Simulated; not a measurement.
**InGaP$_{2}$ (R3m), work and stress of cleavage**

These are results of an electronic-structure code, DFT r2SCAN, scalar-relativistic, plane waves, PAW, not measurements. The runs took a 500 eV cutoff, a Γ-centred 7×4×3 mesh and Gaussian smearing (0.05 eV). No spin polarisation. Energies are free energies at this smearing, counted from the undisturbed cell; pressure is positive in compression.

The starting cell (as given, not relaxed at this level; it stands at -1.9 GPa, and it needn't be the usual structure):

```yaml
crystal:
  lattice:
    - [2.02737, -3.51151, 0.00000]
    - [2.02737, -1.17050, -6.63434]
    - [10.13686, 3.51151, 0.00000]
  atoms:
    - { symbol: In, position: [0.66700, 0.49926, 0.06345] }
    - { symbol: In, position: [0.00033, 0.49926, 0.39678] }
    - { symbol: In, position: [0.33366, 0.49926, 0.73012] }
    - { symbol: Ga, position: [0.00029, 0.99934, 0.89677] }
    - { symbol: Ga, position: [0.33363, 0.99934, 0.23011] }
    - { symbol: Ga, position: [0.66696, 0.99934, 0.56344] }
    - { symbol: P, position: [0.15943, 0.64128, 0.93656] }
    - { symbol: P, position: [0.49277, 0.64128, 0.26989] }
    - { symbol: P, position: [0.82610, 0.64128, 0.60322] }
    - { symbol: P, position: [0.83994, 0.11013, 0.10669] }
    - { symbol: P, position: [0.17328, 0.11013, 0.44002] }
    - { symbol: P, position: [0.50661, 0.11013, 0.77335] }
```

The cut lies on the cell's a–b face, a (0 1 -1) plane (indices in the standard cell, whose axes needn't be the Cartesian ones shown) of area 27.32 Å², between layers 1.32 Å apart. Vector c is lengthened by d along the normal with the atoms' Cartesian places fixed: one unrelaxed cut a cell. The traction is positive where the two halves pull on each other.

```csv
d (Å),energy (J/m²),traction (GPa)
-0.30,0.25,-20.7
-0.15,0.04,-7.8
0.00,0.00,2.0
0.25,0.20,12.8
0.50,0.60,18.5
0.75,1.09,20.1
1.00,1.58,18.9
1.50,2.38,12.5
2.00,2.85,6.5
3.00,3.16,1.3
4.50,3.24,0.2
6.00,3.25,0.0
```

What are the work of separation and the cleavage stress, and do they fit the universal binding curve?

The energy levels off near W ≈ 3.25 J/m² (the traction is down to 0.0 GPa), the energy of the two unrelaxed faces, 1.62 J/m² each on average. The largest sampled traction is 20.1 GPa at d = 0.75 Å, and a parabola through it and its two neighbours peaks at σ_max ≈ 20.1 GPa, d ≈ 0.77 Å. The curve E = W[1 − (1 + d/ℓ)exp(−d/ℓ)] peaks in traction at d = ℓ with σ_max = W/(eℓ); with 1 J/m² per Å = 10 GPa this W and σ_max give ℓ = 0.59 Å. A parabola through that curve at the same three d peaks at 0.59 Å, against 0.77 Å here, so the traction peaks further out than on that curve. The cut parts unlike faces (P and In); in an ionic crystal that makes them polar, and the energy then depends on the thickness of the slab. Real crystals break at far lower stress, because cracks concentrate it, and on the plane of lowest W, which needn't be this one.

The cut is rigid; relaxing the faces lowers these energies and usually the stresses. The start isn't at rest at this level: it stands under -1.9 GPa with forces up to 0.05 eV/Å, so these aren't the figures of the relaxed crystal.

The gap closes along the scan, which can put kinks into the curve.

Cost: 12 runs of about 23 core-minutes in all, on Intel Xeon 6975P-C (Granite Rapids) (shared hosts).